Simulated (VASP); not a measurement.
# PbI2 (P-3m1) in VASP: notebook

One crystal, PbI2, is run at these levels: LDA, PBE, PBEsol, r2SCAN; tasks: band structure, G0W0 quasiparticle levels.

All numbers are computed with VASP 6.6.1; they aren't measurements. Logs are shortened: lines on timing, memory, paths and dates and some standing lists are left out, and cuts for length are marked.

## 1. Starting point

Symmetry: P-3m1, No. 164, trigonal system. The conventional cell has a = 4.555 Å, b = 4.555 Å, c = 6.977 Å, α = 90.00°, β = 90.00°, γ = 120.00°. Pb (site symmetry -3m) is surrounded by 6 I at 3.21 Å. Around I (site symmetry 3m) lie 3 Pb at 3.21 Å.

## 2. Band structure, LDA

POSCAR reads:

```
PbI2
1.0
    4.5550000000      0.0000000000      0.0000000000
   -2.2775000000      3.9447457142      0.0000000000
    0.0000000000      0.0000000000      6.9770000000
Pb I
1 2
Direct
    0.0000000000      0.0000000000      0.0000000000
    0.6666666667      0.3333333333      0.7350000000
    0.3333333333      0.6666666667      0.2650000000
```

INCAR.step1 reads:

```
SYSTEM = PbI2
PREC = Accurate
ENCUT = 520
EDIFF = 1E-6
ISMEAR = 0
SIGMA = 0.02
LREAL = .False.
LASPH = .True.
NELM = 100
ALGO = Normal
ISIF = 2
LWAVE = .False.
LCHARG = .True.
NBANDS = 21
```

KPOINTS.step1 reads:

```
regular mesh
0
Gamma
  8 8 4
  0 0 0
```

INCAR.step2 reads:

```
SYSTEM = PbI2
PREC = Accurate
ENCUT = 520
EDIFF = 1E-6
ISMEAR = 0
SIGMA = 0.05
LREAL = .False.
LASPH = .True.
NELM = 100
ALGO = Normal
ISIF = 2
LWAVE = .False.
LCHARG = .False.
NBANDS = 21
ICHARG = 11
```

KPOINTS.step2 reads:

```
path GMKGALHA,LM,KH
20
line-mode
reciprocal
 0.0000000000  0.0000000000  0.0000000000  G
 0.5000000000  0.0000000000  0.0000000000  M

 0.5000000000  0.0000000000  0.0000000000  M
 0.3333333333  0.3333333333  0.0000000000  K

 0.3333333333  0.3333333333  0.0000000000  K
 0.0000000000  0.0000000000  0.0000000000  G

 0.0000000000  0.0000000000  0.0000000000  G
 0.0000000000  0.0000000000  0.5000000000  A

 0.0000000000  0.0000000000  0.5000000000  A
 0.5000000000  0.0000000000  0.5000000000  L

 0.5000000000  0.0000000000  0.5000000000  L
 0.3333333333  0.3333333333  0.5000000000  H

 0.3333333333  0.3333333333  0.5000000000  H
 0.0000000000  0.0000000000  0.5000000000  A

 0.5000000000  0.0000000000  0.5000000000  L
 0.5000000000  0.0000000000  0.0000000000  M

 0.3333333333  0.3333333333  0.0000000000  K
 0.3333333333  0.3333333333  0.5000000000  H
```

Potentials or basis: VASP PAW LDA potentials, release 64 (Pb_d, I).

Run with:

```sh
$ cat potpaw_LDA.64/Pb_d/POTCAR potpaw_LDA.64/I/POTCAR > POTCAR
$ cp INCAR.step1 INCAR
$ cp KPOINTS.step1 KPOINTS
$ mpirun -np 1 vasp_std > vasp.out
$ cp INCAR.step2 INCAR
$ cp KPOINTS.step2 KPOINTS
$ mpirun -np 1 vasp_std > vasp.out
```

OUTCAR:

```text
SYSTEM = PbI2
   PREC = Accurate
   ENCUT = 520
   EDIFF = 1E-6
   ISMEAR = 0
   LREAL = .False.
   LASPH = .True.
   NELM = 100
   ISIF = 2
   ICHARG = 11

 ion  position               nearest neighbor table
   1  0.000  0.000  0.000-   2 3.21   3 3.21   3 3.21   2 3.21   2 3.21   3 3.21
   2  0.667  0.333  0.735-   1 3.21   1 3.21   1 3.21
   3  0.333  0.667  0.265-   1 3.21   1 3.21   1 3.21

  LATTYP: Found a hexagonal cell.
 ALAT       =     4.5550000000
 C/A-ratio  =     1.5317233809

  Lattice vectors:

 A1 = (   4.5550000000,   0.0000000000,   0.0000000000)
 A2 = (  -2.2775000000,   3.9447457142,   0.0000000000)
 A3 = (   0.0000000000,   0.0000000000,   6.9770000000)

Analysis of symmetry for initial positions (statically):
=====================================================================
 Subroutine PRICEL returns:
 Original cell was already a primitive cell.

 Routine SETGRP: Setting up the symmetry group for a
 hexagonal supercell.

 Subroutine GETGRP returns: Found 12 space group operations
 (whereof 12 operations were pure point group operations)
 out of a pool of 24 trial point group operations.

The static configuration has the point symmetry D_3d.

Analysis of symmetry for dynamics (positions and initial velocities):
=====================================================================
 Subroutine PRICEL returns:
 Original cell was already a primitive cell.

 Routine SETGRP: Setting up the symmetry group for a
 hexagonal supercell.

 Subroutine GETGRP returns: Found 12 space group operations
 (whereof 12 operations were pure point group operations)
 out of a pool of 24 trial point group operations.

The dynamic configuration has the point symmetry D_3d.

 Subroutine INISYM returns: Found 12 space group operations
 (whereof 12 operations are pure point group operations),
 and found     1 'primitive' translations

----------------------------------------------------------------------------------------

                                     Primitive cell

  volume of cell :     125.3649

  direct lattice vectors                    reciprocal lattice vectors
     4.555000000  0.000000000  0.000000000     0.219538968  0.126750882  0.000000000
    -2.277500000  3.944745714  0.000000000     0.000000000  0.253501765  0.000000000
     0.000000000  0.000000000  6.977000000     0.000000000  0.000000000  0.143328078

  length of vectors
     4.555000000  4.555000000  6.977000000     0.253501765  0.253501765  0.143328078

  position of ions in fractional coordinates (direct lattice)
     0.000000000  0.000000000  0.000000000
     0.666666667  0.333333333  0.735000000
     0.333333333  0.666666667  0.265000000

  ion indices of the primitive-cell ions
   primitive index   ion index
                 1           1
                 2           2
                 3           3

----------------------------------------------------------------------------------------

 KPOINTS: path GMKGALHA,LM,KH

Interpolating k-points between supplied coordinates.

 Line segments in fractional coordinates (reciprocal lattice):
    0.000000  0.000000  0.000000  ...  0.500000  0.000000  0.000000
    0.500000  0.000000  0.000000  ...  0.333333  0.333333  0.000000
    0.333333  0.333333  0.000000  ...  0.000000  0.000000  0.000000
    0.000000  0.000000  0.000000  ...  0.000000  0.000000  0.500000
    0.000000  0.000000  0.500000  ...  0.500000  0.000000  0.500000
    0.500000  0.000000  0.500000  ...  0.333333  0.333333  0.500000
    0.333333  0.333333  0.500000  ...  0.000000  0.000000  0.500000
    0.500000  0.000000  0.500000  ...  0.500000  0.000000  0.000000
    0.333333  0.333333  0.000000  ...  0.333333  0.333333  0.500000

 Generated    20 points on each line segment, for a total of    180 k-points:

 Following reciprocal coordinates:
            Coordinates               Weight
  0.000000  0.000000  0.000000      0.005556
  0.026316  0.000000  0.000000      0.005556
  0.052632  0.000000  0.000000      0.005556
  0.078947  0.000000  0.000000      0.005556
  0.105263  0.000000  0.000000      0.005556
  0.131579  0.000000  0.000000      0.005556
[... 16 lines left out ...]
  0.482456  0.035088  0.000000      0.005556
  0.473684  0.052632  0.000000      0.005556
 [... further k-points ...]
   k-points           NKPTS =    180   k-points in BZ     NKDIM =    180   number of bands    NBANDS=     21
   number of dos      NEDOS =    301   number of ions     NIONS =      3
   total plane-waves  NPLWV =  69984
   dimension x,y,z NGX =    36 NGY =   36 NGZ =   54
   dimension x,y,z NGXF=    72 NGYF=   72 NGZF=  108
   ions per type =               1   2
   NGX,Y,Z   is equivalent  to a cutoff of  13.14, 13.14, 12.87 a.u.
   NGXF,Y,Z  is equivalent  to a cutoff of  26.28, 26.28, 25.73 a.u.
 SYSTEM =  PbI2
   PREC   = accura    normal or accurate (medium, high low for compatibility)
   ISTART =      0    job   : 0-new  1-cont  2-samecut
   ICHARG =     11    charge: 1-file 2-atom 10-const
   ISPIN  =      1    spin polarized calculation?
   LNONCOLLINEAR =      F non collinear calculations
   LSORBIT =      F    spin-orbit coupling
   LASPH  =      T    aspherical Exc in radial PAW
   ENCUT  =  520.0 eV  38.22 Ry    6.18 a.u.   8.47  8.47 12.97*2*pi/ulx,y,z
   NELM   =    100;   NELMIN=  2; NELMDL=  0     # of ELM steps
   EDIFF  = 0.1E-05   stopping-criterion for ELM
   LREAL  =      F    real-space projection
   EDIFFG = 0.1E-04   stopping-criterion for IOM
   NSW    =      0    number of steps for IOM
   IBRION =     -1    ionic relax: 0-MD 1-quasi-New 2-CG
   NFREE  =      0    steps in history (QN), initial steepest desc. (CG)
   ISIF   =      2    stress and relaxation
   ISYM   =      2    0-nonsym 1-usesym 2-fastsym
   POTIM  = 0.5000    time-step for ionic-motion
   TEBEG  =    0.0;   TEEND  =   0.0 temperature during run
   PSTRESS=    0.0 pullay stress
   NELECT =      28.0000    total number of electrons
   NUPDOWN=      -1.0000    fix difference up-down
   EMIN   =  10.00;   EMAX   =-10.00  energy-range for DOS
   EFERMI =   0.00;   METHOD = LEGACY
   ISMEAR =     0;   SIGMA  =   0.05  broadening in eV -4-tet -1-fermi 0-gaus
   EFERMI_NEDOS =   21; number of points for ismear=-14 and -15
   IALGO  =     38    algorithm
   IMIX   =      4    mixing-type and parameters
     AMIX     =   0.40;   BMIX     =  1.00
     AMIX_MAG =   1.60;   BMIX_MAG =  1.00
  volume/ion in A,a.u.               =      41.79       282.00
  Fermi-wavevector in a.u.,A,eV,Ry     =   0.993273  1.877015 13.423400  0.986592
  Thomas-Fermi vector in A             =   2.125144
   LORBIT       =      0    0 simple, 1 ext, 2 COOP (PROOUT), +10 PAW based schemes
   GGA     = CA    functional components
   LHFCALC =     F    Hartree Fock is set to
   AEXX    =    0.0000 exact exchange contribution
   IVDW    =     0    specifies the selected vdW correction
   LEPSILON=     F    determine dielectric tensor
   LRPA    =     F    only Hartree local field effects (RPA)
 non-spin polarized calculation
 Gauss-broadening in eV      SIGMA  =   0.05
  energy-cutoff  :      520.00
  volume of cell :      125.36
 maximum number of plane-waves:      3434
 NGX is ok and might be reduce to    36

 number of electron      28.0000001 magnetization

 Free energy of the ion-electron system (eV)
  ---------------------------------------------------
  ext. energy  EPLUGINS =         0.00000000
  ---------------------------------------------------
  free energy    TOTEN  =        -9.58994398 eV

  energy without entropy =       -9.58994398  energy(sigma->0) =       -9.58994398

 E-fermi :   2.7115     XC(G=0):  -8.5050

 val. band max:        2.4743520407   @ k =   0.0000   0.0000   0.5000
 cond. band min:       4.5025397543   @ k =   0.0000   0.0000   0.5000
 fundamental gap:      2.0281877136
 Fermi energy:         2.7114870595

 k-point     1 :       0.0000    0.0000    0.0000
  band No.  band energies     occupation
      1     -13.5973      2.00000
      2     -13.5973      2.00000
      3     -13.5730      2.00000
      4     -13.5654      2.00000
      5     -13.5654      2.00000
      6      -9.7985      2.00000
[... 13 lines left out ...]
     20      10.1366      0.00000
     21      10.2967      0.00000

 k-point     2 :       0.0263    0.0000    0.0000
  band No.  band energies     occupation
      1     -13.5975      2.00000
      2     -13.5972      2.00000
      3     -13.5729      2.00000
      4     -13.5654      2.00000
      5     -13.5653      2.00000
      6      -9.7952      2.00000
[... 13 lines left out ...]
     20       9.9496      0.00000
     21      10.3075      0.00000

 k-point     3 :       0.0526    0.0000    0.0000
  band No.  band energies     occupation
      1     -13.5984      2.00000
      2     -13.5969      2.00000
      3     -13.5726      2.00000
      4     -13.5656      2.00000
      5     -13.5652      2.00000
      6      -9.7855      2.00000
[... 13 lines left out ...]
     20       9.8040      0.00000
     21      10.3188      0.00000

 k-point     4 :       0.0789    0.0000    0.0000
  band No.  band energies     occupation
      1     -13.5998      2.00000
      2     -13.5965      2.00000
      3     -13.5722      2.00000
      4     -13.5658      2.00000
      5     -13.5649      2.00000
      6      -9.7694      2.00000
[... 13 lines left out ...]
     20       9.7553      0.00000
     21      10.3303      0.00000

 k-point     5 :       0.1053    0.0000    0.0000
  band No.  band energies     occupation
      1     -13.6017      2.00000
      2     -13.5960      2.00000
      3     -13.5717      2.00000
      4     -13.5661      2.00000
      5     -13.5646      2.00000
      6      -9.7472      2.00000
[... 13 lines left out ...]
     20       9.6797      0.00000
     21      10.3314      0.00000
[... 382 lines left out ...]
     20      11.2738      0.00000
     21      12.2150      0.00000

 k-point    22 :       0.4912    0.0175    0.0000
  band No.  band energies     occupation
      1     -13.6415      2.00000
      2     -13.5908      2.00000
      3     -13.5739      2.00000
      4     -13.5565      2.00000
      5     -13.5524      2.00000
      6      -9.1353      2.00000
[... 13 lines left out ...]
     20      11.2639      0.00000
     21      12.1768      0.00000

 k-point    23 :       0.4825    0.0351    0.0000
  band No.  band energies     occupation
      1     -13.6412      2.00000
      2     -13.5911      2.00000
      3     -13.5737      2.00000
      4     -13.5566      2.00000
      5     -13.5525      2.00000
      6      -9.1334      2.00000
[... 13 lines left out ...]
     20      11.2342      0.00000
     21      12.1449      0.00000

 k-point    24 :       0.4737    0.0526    0.0000
  band No.  band energies     occupation
      1     -13.6408      2.00000
      2     -13.5917      2.00000
      3     -13.5735      2.00000
      4     -13.5566      2.00000
      5     -13.5527      2.00000
      6      -9.1302      2.00000
[... 13 lines left out ...]
     20      11.1851      0.00000
     21      12.1240      0.00000

 [... further k-points ...]

------------------------ aborting loop because EDIFF is reached ----------------------------------------

  FORCE on cell =-STRESS in cart. coord.  units (eV):
  Direction    XX          YY          ZZ          XY          YZ          ZX
  --------------------------------------------------------------------------------------
  -------------------------------------------------------------------------------------
  Total        0.7845800      0.7845800     -0.3916742     -0.0000000     -0.0000000      0.0000000
  in kB       10.0270160     10.0270160     -5.0056381     -0.0000000     -0.0000000      0.0000000
  external PRESSURE =       5.0161313 kB  Pullay stress =       0.0000000 kB

 VOLUME and BASIS-vectors are now :
 -----------------------------------------------------------------------------
  energy-cutoff  :      520.00
  volume of cell :      125.36
      direct lattice vectors                 reciprocal lattice vectors
     4.555000000  0.000000000  0.000000000     0.219538968  0.126750882  0.000000000
    -2.277500000  3.944745714  0.000000000     0.000000000  0.253501765  0.000000000
     0.000000000  0.000000000  6.977000000     0.000000000  0.000000000  0.143328078

 POSITION                                       TOTAL-FORCE (eV/Angst)
 -----------------------------------------------------------------------------------
      0.00000      0.00000      0.00000         0.000000      0.000000     -0.000000
      2.27750      1.31492      5.12809        -0.000000      0.000000      0.050934
     -0.00000      2.62983      1.84891         0.000000     -0.000000     -0.050934
 -----------------------------------------------------------------------------------
    total drift:                                0.000000      0.000000      0.000000

  FREE ENERGIE OF THE ION-ELECTRON SYSTEM (eV)
  ---------------------------------------------------
  free  energy   TOTEN  =        -9.5899439793 eV

  energy  without entropy=       -9.5899439793  energy(sigma->0) =       -9.58994398
```

Run time: 5.6 min. Hardware: 1 thread of Intel Xeon Platinum 8488C (Sapphire Rapids), shared host; peak memory 0.52 GiB.

What came out:

```
Band gap on the k mesh  : 2.03 eV, direct
Band gap along the path : 2.03 eV, direct
```

Levels at the corners of the path, in eV from the valence-band top:
```
point  band 11  band 12  band 13  band 14  band 15  band 16  band 17  band 18
    Γ    -1.02    -0.92    -0.92    -0.70     2.30     3.25     3.25     6.15
    M    -2.12    -1.60    -0.76    -0.38     2.71     3.60     4.66     4.90
    M    -2.12    -1.60    -0.76    -0.38     2.71     3.60     4.66     4.90
    K    -2.36    -1.64    -1.64    -0.72     4.21     4.21     4.50     6.21
    K    -2.36    -1.64    -1.64    -0.72     4.21     4.21     4.50     6.21
    Γ    -1.02    -0.92    -0.92    -0.70     2.30     3.25     3.25     6.15
    Γ    -1.02    -0.92    -0.92    -0.70     2.30     3.25     3.25     6.15
    A    -1.16    -0.74    -0.74     0.00     2.03     3.06     3.06     6.22
    A    -1.16    -0.74    -0.74     0.00     2.03     3.06     3.06     6.22
    L    -1.75    -1.37    -1.14    -0.66     3.09     3.63     4.07     5.67
    L    -1.75    -1.37    -1.14    -0.66     3.09     3.63     4.07     5.67
    H    -2.72    -0.76    -0.76    -0.08     3.24     3.24     4.06     6.81
    H    -2.72    -0.76    -0.76    -0.08     3.24     3.24     4.06     6.81
    A    -1.16    -0.74    -0.74     0.00     2.03     3.06     3.06     6.22
    L    -1.75    -1.37    -1.14    -0.66     3.09     3.63     4.07     5.67
    M    -2.12    -1.60    -0.76    -0.38     2.71     3.60     4.66     4.90
    K    -2.36    -1.64    -1.64    -0.72     4.21     4.21     4.50     6.21
    H    -2.72    -0.76    -0.76    -0.08     3.24     3.24     4.06     6.81
```

Caveat: the log is that of the step along the path at fixed density, whose energy, stress, charges and moments have no meaning; spin-orbit coupling is left out, which as a rule narrows the gap of such compounds by several tenths of an eV. Expect the measured gap to be larger: semilocal functionals such as LDA lack the derivative discontinuity.

[end of part 1 of 3]
